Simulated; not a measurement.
## SrGaSiH (P3m1): zone-centre phonons and dielectric response

Perturbation theory with PBEsol on the PBEsol cell, ground state and force constants on a 6×6×4 mesh. Spin-unpolarised throughout; all numbers are computed.

Space group P3m1 (No. 156), trigonal; a = 4.152 Å, c = 4.828 Å in the conventional setting, 18.02 Å³ an atom. Around Sr lie 3 H at 2.43 Å and 6 Si at 3.23–3.58 Å; around Ga lie 1 H at 1.75 Å and 3 Si at 2.45 Å; around Si lie 3 Ga at 2.45 Å and 6 Sr at 3.23–3.58 Å; around H lie 1 Ga at 1.75 Å and 3 Sr at 2.43 Å.

```cif
data_structure
_symmetry_space_group_name_H-M 'P3m1'
_symmetry_Int_Tables_number 156
_cell_length_a 4.1521
_cell_length_b 4.1521
_cell_length_c 4.8278
_cell_angle_alpha 90.000
_cell_angle_beta 90.000
_cell_angle_gamma 120.000
_cell_volume 72.08
loop_
_atom_site_label
_atom_site_type_symbol
_atom_site_symmetry_multiplicity
_atom_site_Wyckoff_symbol
_atom_site_fract_x
_atom_site_fract_y
_atom_site_fract_z
_atom_site_occupancy
Sr1 Sr 1 a 0.00000 0.00000 0.99627 1
Ga1 Ga 1 c 0.66667 0.33333 0.54627 1
Si1 Si 1 b 0.33333 0.66667 0.44473 1
H1 H 1 c 0.66667 0.33333 0.90963 1
```

Optical modes without the longitudinal term:

| ω (cm⁻¹) | degeneracy | IR intensity, summed over the level ((D/Å)²/amu) |
| --- | --- | --- |
| 132 | 2 | 1.00 |
| 143 | 1 | 1.24 |
| 191 | 1 | 5.44 |
| 349 | 2 | 14.34 |
| 866 | 2 | 82.86 |
| 1110 | 1 | 74.02 |

All optical modes at Γ are real, from 132 to 1110 cm⁻¹ without the longitudinal term; this says nothing of other wave vectors. With the long-range field the highest mode reaches 1183 cm⁻¹. By the program's warning the force constants, and with them frequencies and ε⁰, aren't converged on this mesh. Of the real levels 6 are infrared active, the strongest at 866 cm⁻¹.

The clamped-ion dielectric constant comes out as 16.55 along x and y, 13.19 along z. With the ions relaxed, ε⁰ is 20.8 along x and y, 21.2 along z. Born charges, averaged over directions: Sr +2.12, Ga +1.62, Si -2.23, H -1.51 e.

For comparison, on the r2SCAN cell the mean ε∞ is 12.43 with r2SCAN (ground state on 6×6×4; least gap 0.69 eV), 14.4 with PBE (ground state on 6×6×4; least gap 0.47 eV).

Timing: 8 timed runs behind this needed 5.7 s to 2.8 min of wall time each (median 15 s), on 2 threads of Intel Xeon 6975P-C (Granite Rapids). For example: PBE band structure (4 atoms), 5.7 s; PBE relaxation (4 atoms), 6.4 s; r2SCAN single point (4 atoms), 8.6 s; PBEsol relaxation (4 atoms), 9.5 s; r2SCAN relaxation (4 atoms), 20 s; PBEsol phonon run, 44 s. Launch command: `dft run input.yaml --threads 2 --pin off --max-ram 2211MiB --backend cpu --events-out ev --progress --plain --runs-dir out`. Each time covers all that its run computed. The hosts were shared, so the times are rough. The program was a development build.
